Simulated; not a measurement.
## Al₃Cu under pressure

The calculation used an electronic-structure code, DFT PBE, scalar-relativistic, plane waves, PAW. Cutoff 420 eV, 16×16×6 k-points (Γ-centred), Fermi-Dirac smearing of 0.15 eV. No spin polarisation. Phonons by linear response, acoustic sum rule imposed.

The cell, relaxed at this level:
Space group P4/mmm (No. 123). a = 2.810 Å, b = 2.810 Å, c = 7.645 Å, α = 90.00°, β = 90.00°, γ = 90.00°
```
atom site symmetry x y z
  Al    1b     4/mmm  0.0000  0.0000  0.5000
  Al    2h       4mm  0.5000  0.5000  0.2235
  Cu    1a     4/mmm  0.0000  0.0000  0.0000
```

In a metal, frequencies and elastic constants depend on the k mesh and the smearing, soft modes and shear constants most.

Optical modes at Γ (cm⁻¹) at zero pressure: 91, 159, 189, 195, 238, 286.

Task: Under hydrostatic pressure the same modes lie at 120, 183, 216, 226, 270, 331 cm⁻¹. What is the pressure, and how much has the cell shrunk?

Result: 8 GPa; the volume is 7.1 % smaller.

Timing: of two timed runs behind this (PBE phonon), the shorter took 77 s of wall time and the longer 2.1 min, on one thread of AMD EPYC 9R45 (Zen 5) or Intel Xeon 6975P-C (Granite Rapids). The hosts were shared, so the times are rough. The program was a development build.
